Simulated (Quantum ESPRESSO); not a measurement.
Crystal: TiMo.

```
Mo Ti
1.0
     1.59357   -2.36042    0.00000
     1.59357    2.36042    0.00000
     0.00000    0.00000    4.25072
Mo Ti
1 1
Direct
  0.00000 0.00000 0.00000
  0.50000 0.50000 0.50000
```

The cell comes from a database or a generator and needn't be the stable form of this composition.

* Program: Quantum ESPRESSO 7.5
* Task: relaxation of cell and atoms
* Functional: PBEsol
* Dispersion: D3
* Potentials or basis: GBRV 1.5 PBEsol
* Cutoff: 612 eV
* Density cutoff: 4898 eV
* k mesh: 10 × 10 × 6
* Occupations: fermi-dirac, width 0.05 eV
* Spin: no spin polarisation

At the start: pressure -11.1 GPa; volume 15.99 Å³/atom.

Question: Where does the relaxation end?

Answer: Over 8 steps the energy falls by 39.1 meV/atom and the volume is 14.96 Å³/atom (-6.4 %); space group Cmmm (No. 65, to 0.05 Å).

The path:
```
step  energy change (eV)  largest force (eV/Å)  pressure (GPa)  volume (Å³)
   1              0.0000                0.0000          -11.10        31.98
   2             -0.0434                0.0000           -7.49        31.23
   3             -0.0747                0.0000            0.76        29.80
   4             -0.0755                0.0000            0.19        29.89
   5             -0.0770                0.0000           -0.46        29.99
   6             -0.0779                0.0000           -0.57        30.01
   7             -0.0781                0.0000           -0.24        29.95
   8             -0.0781                0.0000           -0.03        29.92
```

Final structure:
```cif
data_structure
_symmetry_space_group_name_H-M 'P 1'
_symmetry_Int_Tables_number 1
_cell_length_a 2.7614
_cell_length_b 2.7614
_cell_length_c 4.2354
_cell_angle_alpha 90.000
_cell_angle_beta 90.000
_cell_angle_gamma 112.102
_cell_volume 29.92
loop_
_atom_site_label
_atom_site_type_symbol
_atom_site_fract_x
_atom_site_fract_y
_atom_site_fract_z
_atom_site_occupancy
Mo1 Mo 0.00000 0.00000 0.00000 1
Ti1 Ti 0.50000 0.50000 0.50000 1
```

Caveat: pairwise dispersion overbinds metals, which lowers pressure and volume.

Time and hardware: the PBEsol+D3 cell relaxation behind this (2 atoms in its input) took 3.9 min (wall time) on 2 MPI ranks of Arm Neoverse V2. The host was shared, so the time is rough.
